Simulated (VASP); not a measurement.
Crystal: AgI (Iodargyrite).

```
I Ag
1.0
     4.59000    0.00000    0.00000
    -2.29500    3.97506    0.00000
     0.00000    0.00000    7.52000
I Ag
2 2
Direct
  0.33333 0.66667 0.50000
  0.66667 0.33333 0.00000
  0.33333 0.66667 0.13000
  0.66667 0.33333 0.63000
```

| Item | Value |
| --- | --- |
| Program | VASP 6.6.1 |
| Task | single point |
| Functional | PBE |
| Potentials or basis | VASP PAW PBE potentials, release 64 (I, Ag) |
| Cutoff | 520 eV |
| k mesh | 7 × 7 × 4 |
| Occupations | fermi-dirac, width 0.05 eV |
| Spin | no spin polarisation |

On this cell: pressure 1.8 GPa; largest force 0.081 eV/Å; band gap on the k mesh 1.38 eV, direct.

The same run follows on a disturbed copy (atoms moved at random, drawn with an rms of 0.05 Å):

```
I Ag
1.0
     4.59000    0.00000    0.00000
    -2.29500    3.97506    0.00000
     0.00000    0.00000    7.52000
I Ag
2 2
Direct
  0.34713 0.67154 0.49694
  0.66663 0.33351 0.00054
  0.33122 0.66982 0.12828
  0.66650 0.32868 0.62817
```

Task: What does the disturbed cell give?

Result: The energy moves by +1.2 meV/atom; pressure 1.8 GPa; largest force 0.201 eV/Å; band gap on the k mesh 1.37 eV, direct.

Forces on the atoms (eV/Å):
```
I   -0.096 -0.093  0.150
I   -0.019  0.039 -0.017
Ag   0.027 -0.029 -0.099
Ag   0.088  0.083 -0.034
```

Stress tensor (GPa, compression positive):
```
 1.39 -0.14  0.16
-0.14  1.82  0.07
 0.16  0.07  2.12
```

Caveats: spin-orbit coupling is left out, which moves the levels of the heavy elements.

Of two timed runs behind this (PBE single point; inputs of 4 atoms), the shorter took 60 s of wall time and the longer 3 min, on one MPI rank of AMD EPYC 9R45 (Zen 5). Launch command: `mpirun -np 1 vasp_std > vasp.out`. The hosts were shared with other jobs, which can slow a run.
